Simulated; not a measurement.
The system is SbPd.

```
Sb Pd
1.0
     4.07530    0.00000    0.00000
    -2.03765    3.52931    0.00000
     0.00000    0.00000    5.59100
Sb Pd
2 2
Direct
  0.66667 0.33333 0.75000
  0.33333 0.66667 0.25000
  0.00000 0.00000 0.50000
  0.00000 0.00000 0.00000
```

Base run:

* Program: an electronic-structure code
* Functional: PBEsol
* Potentials or basis: built-in PAW
* Cutoff: 420 eV
* Density cutoff: 1680 eV
* k mesh: 8 × 8 × 5
* Occupations: fermi-dirac, width 0.05 eV
* Spin: no spin polarisation
* Hubbard terms: Pd d U = 6 eV

Its results: band gap on the k mesh none (metal or under the smearing width); pressure 1.3 GPa.

Q: The run is repeated on the same cell with these changes: hubbard terms from Pd d U = 6 eV to Pd d U = 2 eV. What comes out?

A: Band gap on the k mesh none (metal or under the smearing width); pressure 0.6 GPa.

Caveats: U without spin polarisation on a metal has little footing; the PAW data sets come from PBE, with cores solved anew for the run's functional, which leaves a small shift of forces and pressure; the U is typed as a test and isn't derived for this compound.

Not every run made on this cell is shown here.

Time and hardware: of two timed runs behind this (PBEsol+U band structure; inputs of 4 atoms), the shorter needed 39 s of wall time and the longer 48 s, on one thread of Intel Xeon at 2.3 GHz. The hosts were shared, so the times are rough. The program was a development build.
